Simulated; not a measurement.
Input and command of a calculation (plane waves; scalar-relativistic PAW potentials unless the input names others):

```yaml
crystal:
  lattice:
    - [3.9777654741, 2.2965639672, 2.6337491148]
    - [-3.9777654741, 2.2965639672, 2.6337491148]
    - [0.0, -4.5931279345, 2.6337491148]
  atoms:
    - { symbol: Si, position: [0.7160893118, 0.2839106882, 0.5] }
    - { symbol: Si, position: [0.5, 0.7160893118, 0.2839106882] }
    - { symbol: Si, position: [0.2839106882, 0.5, 0.7160893118] }
    - { symbol: O, position: [0.307011461, 0.692988539, 0.5] }
    - { symbol: O, position: [0.5, 0.307011461, 0.692988539] }
    - { symbol: O, position: [0.692988539, 0.5, 0.307011461] }
    - { symbol: O, position: [0.0, 0.3306085466, 0.6693914534] }
    - { symbol: O, position: [0.6693914534, 0.0, 0.3306085466] }
    - { symbol: O, position: [0.3306085466, 0.6693914534, 0.0] }
basis:
  ecutwfc: 420
kpoints:
  mp_grid: { grid: [6, 6, 6] }
hamiltonian:
  xc: pbe
  dispersion: d3bj
scf:
  occupations: { method: methfessel_paxton, width: 0.025 }
output:
  forces: true
  eigenvalues: true
  stress: true
```

```bash
dft run input.yaml --threads 2 --pin off --max-ram 5120MiB --backend cpu --events-out ev --progress --plain --runs-dir out
```

Abridged log:
```
Pseudopotentials: kind: paw
Pseudopotential: Si, paw, valence charge 4, recommended cutoff 420 eV (normal)
Pseudopotential: O, paw, valence charge 6, recommended cutoff 420 eV (normal)
Functional definition: PBE
Crystal: 9 atoms, lattice volume = 144.359 Å³
Basis set: ecut = 420 eV, 2805 PW (Γ), exchange–correlation on 72×72×72 points (8 copies of the dense FFT grid, shifted against one another)
Bands: 33, of which v1, the nominal top of the filled ones, is band 24 counted from 1 (23 counted from 0)
Symmetry: 6 space group operations
Space group: R32 (ITA 155), of the structure as read, at distance tolerance 5.2e-5 Å
k-points: 32 of 216 (time reversal used)
Initial density: superposition of atomic densities (neutral atoms: chi_scale 0, normalization atom), corrected by the library's trained network
Initial wavefunctions: pseudopotential atomic-orbital guess
Functional: x = pbe(κ = 0.804, μ = 0.21951497), c = pbe(β = 0.06672455)
SCF iter   1: F=—  HF=-5323.025086 eV  |F-HF|=—  |Δ(HF+E_count)|=         —  Δρ=2.13e-3  dr2=5.38e-3  ethr=1.77e-3  ⟨swp⟩=7.7  Hψ=5792  notcnv=0  defer=10
SCF iter   2: F=—  HF=-5323.025381 eV  |F-HF|=—  |Δ(HF+E_count)|=   2.94e-4  S|Δr|=    0.00e0  Δρ=8.40e-4  dr2=8.20e-4  ethr=1.12e-5  ⟨swp⟩=2.3  Hψ=2056  notcnv=0  defer=95
SCF iter   3: F=—  HF=-5323.025748 eV  |F-HF|=—  |Δ(HF+E_count)|=   3.67e-4  S|Δr|=    0.00e0  Δρ=3.33e-4  dr2=2.00e-4  ethr=1.71e-6  ⟨swp⟩=2.0  Hψ=1685  notcnv=0  defer=63
automatic band count: iteration 3 solves 32 bands in place of 33: the levels show a gap, and the empty bands left out lie too high to hold charge; the band table lists the bands solved (type scf.n_extra_bands for more)
SCF iter   4: F=—  HF=-5323.025817 eV  |F-HF|=—  |Δ(HF+E_count)|=   6.96e-5  S|Δr|=    0.00e0  Δρ=8.67e-5  dr2=1.42e-5  ethr=4.18e-7  ⟨swp⟩=2.0  Hψ=1526  notcnv=0  defer=63
SCF iter   5: F=—  HF=-5323.025477 eV  |F-HF|=—  |Δ(HF+E_count)|=   3.41e-4  S|Δr|=    0.00e0  Δρ=5.29e-5  dr2=3.06e-6  ethr=2.97e-8  ⟨swp⟩=2.0  Hψ=1535  notcnv=0  defer=63
SCF iter   6: F=—  HF=-5323.025476 eV  |F-HF|=—  |Δ(HF+E_count)|=   1.16e-6  S|Δr|=    0.00e0  Δρ=1.34e-5  dr2=2.61e-7  ethr=6.38e-9  ⟨swp⟩=2.0  Hψ=1561  notcnv=0  defer=63
SCF iter   7: F=-5323.025475 eV  HF=-5323.025475 eV  |F-HF|=1.33e-8  |Δ(HF+E_count)|=   1.45e-7  S|Δr|=    0.00e0  Δρ=2.66e-6  dr2=1.49e-8  ethr=2.08e-10  ⟨swp⟩=10.8  Hψ=4844  notcnv=0
SCF 1 converged in 7 iterations: F = -5323.025475 eV  dr2 = 1.49e-8
SCF converged after 7 iterations
Stability not checked: this state was not tested for a lower state beside it, because cold or Methfessel-Paxton smearing, or corrected tetrahedra, fill the levels in a way that the test cannot read (fill_not_monotonic; see scf.lower_state_search)
Free energy (F): -5323.025475 eV
Harris-Foulkes:  -5323.025475 eV  (|F-HF|=1.33e-8)
Internal energy: -5323.025475 eV  (E = F + TS)
E sigma→0 (E₀):  -5323.025475 eV
Fermi energy:    3.108209 eV
Step filling:    the computed levels leave a gap of 5.5824 eV = 223.3 smearing widths at the electron count; against every level under it full and every level over it empty, smearing changes F+E_penalty+E_count by +0.00e0 meV and its σ→0 estimate by +0.00e0 meV
  E_disp       = -0.971177  (pairwise vdW)
--- Forces (eV/Å), atoms counted from 1 ---
  atom   1  Si     0.00030892     0.00000000     0.00000000
  atom   2  Si    -0.00015446     0.00026754     0.00000000
  atom   3  Si    -0.00015446    -0.00026754     0.00000000
  atom   4  O      0.00000010     0.00000000     0.00000000
  atom   5  O     -0.00000005     0.00000009     0.00000000
  atom   6  O     -0.00000005    -0.00000009     0.00000000
  atom   7  O      0.00024033    -0.00041626     0.00000000
  atom   8  O      0.00024033     0.00041626     0.00000000
  atom   9  O     -0.00048065     0.00000000     0.00000000
--- Stress (GPa, compression-positive) ---
       -0.015732       0.000000       0.000000
        0.000000      -0.015732       0.000000
        0.000000       0.000000      -0.003007
  P = ⅓ Tr σ = -0.0115 GPa (-0.115 kbar)
```

Apart from outputs, empty bands and the relaxation, which only the reference makes, the input differs from a reference run on usual settings in scf.occupations.method: "gaussian" → "methfessel_paxton"; scf.occupations.width: 0.02 → 0.025. The reference, at the same geometry, ended its own course with pressure -0.01 GPa, largest force 0.000 eV/Å, gap on the mesh 5.58 eV. This run converged in 7 SCF iterations with an energy at zero smearing within 0.01 meV/atom of the reference's, pressure -0.01 GPa, largest force 0.000 eV/Å, gap on the mesh 5.58 eV.

Time: 5.5 s on 2 threads of Arm Neoverse V2, on a shared host, peak memory 0.39 GiB.